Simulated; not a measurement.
Runs of the program on CuO. The typed cell holds 4 atoms: a = 2.880 Å, b = 2.880 Å, c = 5.176 Å, α = 89.81°, β = 89.81°, γ = 89.22°. The cell comes from a database or a generator and needn't be the stable form of this composition.

| task | level | U | cell | k mesh | cutoff (eV) | hubbard projectors | double counting | points for each segment of the path | gap on the mesh (eV) | pressure (GPa) | relaxed volume (Å³/atom) |
| --- | --- | --- | --- | --- | --- | --- | --- | --- | --- | --- | --- |
| relaxation of cell and atoms | r2SCAN+U | Cu d U = 5.3 eV | relaxed | 9 × 9 × 5 | 500 | ortho-atomic (the default) | fll (the default) | - | none | 0.0 | 10.90 |
| relaxation of cell and atoms | BLYP | - | relaxed | 9 × 9 × 5 | 420 | - | - | - | none | 0.0 | 11.65 |
| relaxation of cell and atoms | r2SCAN | - | relaxed | 9 × 9 × 5 | 500 | - | - | - | none | 0.0 | (b) |
| relaxation of cell and atoms | LDA+U | Cu d U = 4.5 eV | relaxed | 9 × 9 × 5 | 420 | ortho-atomic (the default) | fll (the default) | - | none | 0.0 | (a) |
| relaxation of cell and atoms | LDA | - | relaxed | 9 × 9 × 5 | 420 | - | - | - | none | 0.0 | 10.27 |
| band structure | r2SCAN | - | as given | 9 × 9 × 5 | 500 | - | - | 14 | none | -0.7 | - |
| phonons | PBEsol | - | as given | 8 × 8 × 5 | 420 | - | - | - | none | - | - |

Alike in all rows: potentials or basis built-in PAW; no spin polarisation; smearing fermi-dirac 0.05 eV.

Problem. Fill in the values left out.

Solution. (a) 10.40; (b) 10.73.

Caveats: the run has no spin polarisation; the PAW data sets come from PBE, with cores solved anew for the run's functional, which leaves a small shift of forces and pressure; the plane-wave basis is chosen anew once the cell has moved, so the energies of steps on either side of that aren't comparable (some runs); semilocal functionals often make such compounds metallic where correlation or magnetic order opens a gap, which also shifts bond lengths (some runs); U without spin polarisation on a metal has little footing (some runs); the potentials were made for another functional, which shifts forces and pressure (some runs).

A k mesh can miss the band edges.

A gap of «none» marks a metal or a gap under the smearing width.

Not every run made on this cell is shown here.

Wall time of the runs: r2SCAN band structure (4 atoms), 28 s; LDA cell relaxation (4 atoms), 55 s; LDA+U cell relaxation (4 atoms), 61 s; PBEsol phonon run, 80 s; BLYP cell relaxation (4 atoms), 81 s; r2SCAN+U cell relaxation (4 atoms), 82 s; r2SCAN cell relaxation (4 atoms), 1.7 min. They ran on 2 threads of Arm Neoverse V1 or Arm Neoverse V2. Launch command: `dft run input.yaml --threads 2 --pin off --max-ram 5632MiB --backend cpu --events-out ev --progress --plain --runs-dir out`. The times give a sense of scale, and aren't a controlled comparison. The hosts were shared, and the program was a development build.
